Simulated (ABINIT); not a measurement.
Crystal: SiC (Moissanite 3C).

```
Si C
1.0
     0.00000    2.17900    2.17900
     2.17900    0.00000    2.17900
     2.17900    2.17900    0.00000
Si C
1 1
Direct
  0.00000 0.00000 0.00000
  0.75000 0.75000 0.75000
```

Program: ABINIT 10.8.3 (patched build). Alike in all runs: no spin polarisation; cell as given; smearing fermi-dirac 0.05 eV.

Problem. Order these runs on this cell by their pressure, lowest first.
A. level LDA-Teter; potentials or basis PseudoDojo NC SR LDA v0.4.1 standard; k mesh 10 × 10 × 10; cutoff (eV) 1116
B. level r2SCAN; potentials or basis SG15 NC PBE v1.2; k mesh 10 × 10 × 10; cutoff (eV) 1333
C. level BLYP; potentials or basis JTH PAW PBE v2.0; k mesh 10 × 10 × 10; cutoff (eV) 544; fine-grid cutoff 1088.46 eV
D. level r2SCAN; potentials or basis PseudoDojo NC SR PBE v0.4 stringent; k mesh 10 × 10 × 10; cutoff (eV) 1333
E. level PBEsol; potentials or basis PseudoDojo NC SR PBEsol v0.4.1 standard; k mesh 8 × 8 × 8; cutoff (eV) 1007

Solution. A (-4.8 GPa), E (-0.4 GPa), B (1.2 GPa), D (3.6 GPa), C (8.1 GPa).

Caveats: the potentials were made for another functional, which shifts forces and pressure (some runs); a meta-GGA on potentials with a model core is unreliable (some runs); the PAW data sets were made with another functional, which shifts forces and pressure a little (some runs).

Wall time of the runs with 2 atoms in the input: PBEsol single point, 9.6 s; BLYP band structure, 32 s; LDA-Teter band structure, 72 s; r2SCAN band structure (2 runs), 5.3 to 12 min each. They ran on one thread of Arm Neoverse V1. Launch command: `abinit run.abi > log 2>&1`. The times give a sense of scale, and aren't a controlled comparison. The hosts were shared with other jobs, which can slow a run.
